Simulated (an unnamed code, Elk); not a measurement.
## CsAu at several volumes, all electrons

```xyz
2
Lattice="4.2580 0.0000 0.0000 0.0000 4.2580 0.0000 0.0000 0.0000 4.2580" Properties=species:S:1:pos:R:3 pbc="T T T"
Cs    2.1290    2.1290    2.1290
Au    0.0000    0.0000    0.0000
```

Atoms are numbered in the order listed.

Structure: COD 1517937, as refined from experiment and not relaxed.

No spin–orbit coupling, which matters for the heavy atoms here.

Theory: DFT, PBE, all-electron APW+lo, Dirac cores, scalar-relativistic bands (Elk 11.2.3 with local patches).

Numerical set-up: a Γ-centred 8×8×8 k mesh, Fermi–Dirac smearing of 0.0272 eV, R·Kmax = 8 on the mean sphere radius, lmax = 10, no spin polarisation; Elk's stock basis has no local orbital for empty d or f shells, so empty levels can lie too high; the unnamed code's LAPW agrees with Elk's plain run of this crystal within 0.15 eV in the gap (where the two part, Elk's levels and gaps are left out).

Sphere radii are held at Cs 2.80, Au 2.80 bohr in all runs.

| run | gap on the k mesh (eV) | sphere charge Cs1 (e) | sphere charge Au2 (e) |
| --- | --- | --- | --- |
| V/V(cell) = 0.9405 | ? | 53.042 | 78.130 |
| V/V(cell) = 0.97 | 0.97 | 53.036 | 78.121 |
| V/V(cell) = 1 | ? | 53.030 | 78.113 |
| V/V(cell) = 1.03 | ? | 53.025 | 78.105 |
| V/V(cell) = 1.06 | 1.09 | 53.021 | 78.099 |

Question: Give the missing entry: row "V/V(cell) = 1.03", column "gap on the k mesh (eV)".

Answer: 1.05.

Question: What belongs in the row "V/V(cell) = 0.9405", column "gap on the k mesh (eV)"?

Answer: 0.92.

Question: Give the missing entry: row "V/V(cell) = 1", column "gap on the k mesh (eV)".

Answer: 1.01.

Wall times with 2 atoms in the input: unnamed code, 29 s, on one thread (processor not recorded). Time covers all that its run computed. The unnamed code was a development build.
